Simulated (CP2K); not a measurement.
Crystal: CuCl2.

```xyz
3
Lattice="4.5206 0.0000 0.0000 0.0000 4.5206 0.0000 0.0000 0.0000 4.3177" Properties=species:S:1:pos:R:3 pbc="T T T"
Cu    0.0000    0.0000    0.0000
Cl    0.0000    2.2603    0.0000
Cl    2.2603    0.0000    0.0000
```

Measurements of this composition are mostly on another form, of space group No. 12.

Program: CP2K 2026.2. Alike in all runs: task band structure; no spin polarisation; cell as given; k mesh 6 × 6 × 6; smearing fermi-dirac 0.05 eV.

**Question.** Order these runs on this cell by their pressure, lowest first.
A. level LDA; potentials or basis GTH_POTENTIALS Cu GTH-PADE-q11, Cl GTH-PADE-q7; TZVP-MOLOPT-PBE-GTH basis; NGRIDS 4; points a segment of the path (NPOINTS) 6; CUTOFF of the grids 450 Ry
B. level TASK; potentials or basis POTENTIAL_UZH Cu GTH-SCAN-q11, Cl GTH-SCAN-q7; TZVP-MOLOPT-SCAN-GTH basis; NGRIDS 5; points a segment of the path (NPOINTS) 8; CUTOFF of the grids 675 Ry
C. level SCAN; potentials or basis POTENTIAL_UZH Cu GTH-SCAN-q11, Cl GTH-SCAN-q7; TZVP-MOLOPT-SCAN-GTH basis; NGRIDS 4; points a segment of the path (NPOINTS) 10; CUTOFF of the grids 675 Ry

**Answer.** A (-2.8 GPa), C (-0.8 GPa), B (1.7 GPa).

Caveats: the basis of atomic orbitals isn't converged, which shifts pressures, moduli and gaps; an odd number of electrons without spin polarisation forces a metal; a magnetic or distorted state may lie lower; the run has no spin polarisation; the potentials were made for another functional, which shifts forces and pressure (some runs).

Not every run made on this cell is shown here.

Wall time of the runs with 3 atoms in the input: LDA band structure, 33 s; TASK band structure, 65 s; SCAN band structure, 1.8 min. They ran on one thread of Arm Neoverse V2. Launch command: `OMP_NUM_THREADS=1 cp2k.psmp -i cucl2_bands.inp -o cucl2_bands.out`. Each time covers all that its run computed. The hosts were shared with other jobs, which can slow a run.
